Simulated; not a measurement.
# NiI2: the effect of functional

The system is NiI2.

```
CELL_PARAMETERS angstrom
1.94600 1.12352 6.54467
-1.94600 1.12352 6.54467
0.00000 -2.24705 6.54467
ATOMIC_POSITIONS crystal
I 0.75000 0.75000 0.75000
I 0.25000 0.25000 0.25000
Ni 0.00000 0.00000 0.00000
```

Alike in all runs:

```yaml
Program: an electronic-structure code
Task: band structure
Potentials_or_basis: all-electron LAPW, scalar-relativistic
Basis_error_allowed: 0.002 eV/atom
k_mesh: 8 × 8 × 8
Occupations: fermi-dirac, width 0.05 eV
Spin: collinear spin, ferromagnetic start
Starting_moments: "[0.0, 0.0, 1.0] μB"
```

| functional | cutoff | pressure (GPa) | moment (μB) | largest force (eV/Å) |
| --- | --- | --- | --- | --- |
| PBEsol | 224 eV (chosen from the basis error) | -3.4 | 1.92 | 1.02 |
| LDA | 224 eV (chosen from the basis error) | -5.6 | 1.75 | 1.18 |
| r2SCAN | 223 eV (chosen from the basis error) | ? | ? | ? |

Task: What does the run with functional r2SCAN give?

Result: Pressure 0.2 GPa; moment 2.00 μB; largest force 0.76 eV/Å.

Caveats: forces of over 1 eV/Å show positions far from the minimum, so gaps and moduli don't describe the material at rest (some runs).

Wall time of the runs with 3 atoms in the input: LDA band structure, 33 s; PBEsol band structure, 34 s; r2SCAN band structure, 45 s. They ran on 4 threads of Arm Neoverse V1. This isn't a like-for-like benchmark. The hosts were shared, and the program was a development build.
